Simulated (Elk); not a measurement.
# Doping InPd through the nuclear charge of Pd

The nuclei carry fractional charges, and the cell as many electrons: an alchemical model of alloying.

The cell is held:

```
cell (Å)
  3.2719 0.0000 0.0000
  0.0000 3.2719 0.0000
  0.0000 0.0000 3.2719
atom  nuclear charge  fractional position
  1  49.00  0.0000 0.0000 0.0000
  2  46.00  0.5000 0.5000 0.5000
```

The cell is Materials Project entry mp-21215, used as a structure alone.

Computed with Elk 11.2.3 (with local patches); functional PBEsol, scalar-relativistic. Settings: a Γ-centred 10×10×10 k mesh, Fermi–Dirac smearing of 0.054 eV, R·Kmax = 7.5, lmax = 8, sphere radii In 2.54, Pd 2.54 bohr, no spin polarisation. Methods: all-electron APW+lo with Dirac cores.

Elk's basis wasn't converged run by run.

Atom 2 changes charge, and the electrons follow. A fractional atom takes the basis of the next heavier element. The In 4s level counts as depth below the Fermi level (valence top where gapped). N(EF) comes from the interpolated density of states, gaps from the mesh and a band path.

```tsv
charges	gap (eV)	N(EF), interpolated DOS (states/eV/atom)	sphere electrons − Z, atom 2	interstitial electrons	In 4s (eV)
45.50 (Rh–Pd)	0.00	0.61	-1.042	2.754	115.21
45.80 (Rh–Pd)	0.00	0.47	-1.010	2.726	115.27
46.00 (Pd)	0.00	0.37	-0.998	?	115.44
46.05 (Pd–Ag)	0.00	0.36	-0.996	2.701	115.43
46.49 (Pd–Ag)	0.00	0.22	-1.000	2.681	?
host + 0.49 e on a uniform background	0.00	0.25	-0.839	2.886	116.17
```

(1) Give the missing entry: row "46.00 (Pd)", column "interstitial electrons".

(2) Fill in "In 4s (eV)" for the row "46.49 (Pd–Ag)".

(3) Test the rigid-band picture on the row 46.05 (Pd–Ag).

Answers

(1) 2.706.

(2) 115.61.

(3) It adds 0.05 electrons a cell. With a mean N(EF) of 0.74 states/eV a cell, rigid bands would move the Fermi level by +0.07 eV. The In 4s level deepens by -0.01 eV. The two needn't agree, since the added charge also shifts the potential at the watched atom.

Run times: 6 timed runs behind this (inputs of 2 atoms) took 24 to 26 s of wall time each (median 25 s), on one thread of AMD EPYC 7R13 (Zen 3). Launch command: `OMP_NUM_THREADS=1 elk`. The machines were shared with other jobs, which can slow a run.
